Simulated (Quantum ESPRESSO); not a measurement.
Crystal: AlP.

```
P Al
1.0
     0.00000    2.72550    2.72550
     2.72550    0.00000    2.72550
     2.72550    2.72550    0.00000
P Al
1 1
Direct
  0.75000 0.75000 0.75000
  0.00000 0.00000 0.00000
```

- Program: Quantum ESPRESSO 7.5
- Task: Wannier functions
- Functional: LDA
- Potentials or basis: PseudoDojo 0.4.1 SR LDA stringent
- Cutoff: 653 eV
- Density cutoff: 2612 eV
- k mesh: 6 × 6 × 6
- Occupations: fermi-dirac, width 0.05 eV
- Spin: no spin polarisation
- Iterations: 0
- Form of the LDA correlation: PW92
- Mixing beta: 0.5
- Most SCF iterations: 120
- SCF threshold: 4e-10 Ry
- k mesh for the Wannier functions: 5 × 5 × 5

Start: SCDM on the occupied bands; no minimisation of the spread. The reference level is the Fermi level, or the middle of the gap.

Task: With SCDM on the occupied bands, how many functions result, how localised are they, and how well do they interpolate the bands?

Result: 4 functions with spreads from 1.65 to 1.70 Å², 6.7 Å² in all; they miss the direct bands by 59 meV (root mean square).

Wannier functions:
| function | nearest atom | distance (Å) | spread (Å²) | on-site energy from the reference level (eV) |
| --- | --- | --- | --- | --- |
| 1 | 1 P | 0.81 | 1.70 | -5.10 |
| 2 | 1 P | 0.81 | 1.67 | -5.20 |
| 3 | 1 P | 0.81 | 1.68 | -5.18 |
| 4 | 1 P | 0.82 | 1.65 | -5.29 |

Parts of the spread (Å²): invariant 5.78, diagonal 0.061, off-diagonal 0.85, total 6.69. Against the direct bands the interpolation misses by 59 meV (root mean square) and 160 meV at most, for states up to 1 eV over the reference level.

Timing: the Quantum ESPRESSO run behind this (2 atoms in its input) needed 14 s (wall time) on one thread of AMD EPYC 9R45 (Zen 5). The host was shared with other jobs, which can slow a run.
